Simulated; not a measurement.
Here is a calculation.

File input.yaml:

```yaml
crystal:
  lattice:
    - [2.34185, -1.7113, 0.0]
    - [2.34185, 1.7113, 0.0]
    - [-0.8500274268, 0.0, 5.0578693947]
  atoms:
    - { symbol: Cu, position: [0.5, 0.0, 0.5] }
    - { symbol: Cu, position: [0.0, 0.5, 0.0] }
    - { symbol: O, position: [0.4184, 0.5816, 0.75] }
    - { symbol: O, position: [0.5816, 0.4184, 0.25] }
hamiltonian:
  xc: pbe
  pseudopotentials: { kind: paw }
kpoints:
  mp_grid: { grid: [10, 10, 5] }
scf:
  occupations: { method: gaussian, width: 0.022 }
output:
  forces: true
  stress: true
  eigenvalues: true
  write_density: true
  write_potential: true
  elf: true
  volumetric_format: npy
```

Potentials or basis: built-in PAW.

Command:

```console
$ dft run input.yaml --threads 2 --pin off --max-ram 5632MiB --backend cpu --events-out ev --progress --plain --runs-dir out
```

Estimate the pressure.

5.7 GPa.

What does it give for the largest force?

0.262 eV/Å.

Estimate the band gap on the k mesh.

none (metal or under the smearing width).

Forces in eV/Å, atoms in the order of the input:
```
Cu   0.000  0.000  0.000
Cu   0.000  0.000  0.000
O    0.000 -0.262  0.000
O    0.000  0.262  0.000
```

Caveat: the pressure holds a Pulay correction of +0.7 GPa for the finite cutoff; the run has no spin polarisation; semilocal functionals often make such compounds metallic where correlation or magnetic order opens a gap, which also shifts bond lengths. With open d or f shells a metallic result of PBE can be an artefact of self-interaction; +U or a hybrid may open a gap.

Time and hardware: the PBE single point behind this (4 atoms in its input) took 11 s on 2 threads of Intel Xeon at 2.5 GHz (Skylake/Cascade Lake), with a peak memory of 0.44 GiB. The host was shared, and the program was a development build.
